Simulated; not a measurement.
CaZn2Sb2: how the free axis answers a strain

CaZn2Sb2, P-3m1, a = 4.441 Å, c = 7.463 Å. The structure is a COD entry; whether it is the stable form wasn't checked. The program: r2SCAN, PAW, 500 eV, Γ-centred 12×12×6 mesh on 5 atoms, Gaussian smearing 0.01 eV; no spin polarisation. Series: biaxial strain in the a-b plane, c and atoms relaxed; x is the strain in per cent. y is the change of c in per cent of 7.463 Å.

```tsv
x (%)	y (%)
-3.0	?
-2.0	1.22
-1.0	0.62
0.0	0.00
1.0	-0.65
2.0	-1.34
3.0	-2.00
```

Q: Fit y = c1 x + c2 x² to the other rows, say what c1 measures, and predict the missing y.

A: Least squares on the rows shown. y = −0.6354 x − 0.01179 x². With no stress along c, c1 = −2C13/C33 = -0.635. At x = -3.0 the fit asked for gives 1.80 %. The run gave 1.84 %, so the fit is 0.04 % too low, 1 % of the span of the series, against an rms of 0.01 % on the fitted rows. The row lies outside the fitted range. With a term in x³ added, a fit to the same known rows predicts 1.75 %, further off still.

Where the gap has closed, the smearing of 0.02 eV or less is narrow for a metal on this mesh.

Time and hardware: 11 of the runs behind this (inputs of 5 atoms) took 49 s to 4.6 min of wall time each (median 3.5 min), on one thread of Intel Xeon at 2.7 GHz. The hosts were shared, and the program was a development build.
